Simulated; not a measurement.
Take a crystal in which Mg has been replaced by Hg on all its sites, with the cell rescaled by a rough guess (in some cases also distorted within its space group) and nothing relaxed:

```
CELL_PARAMETERS angstrom
4.08247 0.00000 0.00000
-2.04124 3.53553 0.00000
0.00000 0.00000 5.63187
ATOMIC_POSITIONS crystal
Sr 0.00000 0.00000 0.00000
Hg 0.66667 0.33333 0.50000
```

The calculation used an electronic-structure code, DFT PBEsol, scalar-relativistic, plane waves, PAW.

Plane waves to 420 eV, a k mesh through Γ of 12×12×8 on the computed 2-atom cell and Gaussian smearing (0.10 eV); no spin polarisation.

What pressure does the cell carry?

The pressure is -3.0 GPa (positive in compression), so the cell would contract.

Is it a metal on this mesh?

Yes, a band crosses the Fermi level.

What is its energy against the elements in their standard states?

-0.212 eV/atom at this unrelaxed geometry, with the elements in the same functional.

Spin-orbit coupling is left out, which matters for the bands of heavy elements.

Run times: 3 timed runs behind this took 3.3 to 19 s of wall time each, on 1 to 4 threads (processor not recorded). For example: PBEsol single point, 19 s on one thread. The program was a development build.
